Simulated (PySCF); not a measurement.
SnS:

```xyz
4
Lattice="2.0740 -5.7400 0.0000 2.0740 5.7400 0.0000 0.0000 0.0000 4.1770" Properties=species:S:1:pos:R:3 pbc="T T T"
Sn    2.0740    4.3624    3.1327
Sn    2.0740   -4.3624    1.0442
S     2.0740    1.7335    3.1327
S     2.0740   -1.7335    1.0442
```

Measurements of this composition are mostly on another form, of space group No. 62.

Base run:

```yaml
Program: PySCF 2.14.0
Functional: PBE
Potentials_or_basis: DZVP-MOLOPT-SR/GTH-PBE (potentials made for PBE)
k_mesh: 7 × 7 × 7
Occupations: fermi-dirac, width 0.05 eV
Spin: no spin polarisation
```

Its results: band gap on the k mesh 0.82 eV, indirect (least direct gap 0.94 eV).

The run is repeated on the same cell with these changes: functional from PBE to PBEsol. What comes out?

Band gap on the k mesh 0.73 eV, indirect (least direct gap 0.86 eV).

Caveats: spin-orbit coupling is left out, which moves the levels of the heavy elements; an odd mesh through Γ misses points on the zone boundary, where band edges often lie; the cell was measured hot, at 905 K; the basis of atomic orbitals isn't converged, which shifts pressures, moduli and gaps.

Timing: of two timed runs behind this (inputs of 4 atoms), the shorter took 11 min of wall time and the longer 26 min, on 4 threads of Intel Xeon 6975P-C (Granite Rapids) or Intel Xeon at 2.7 GHz. The hosts were shared, so the times are rough.
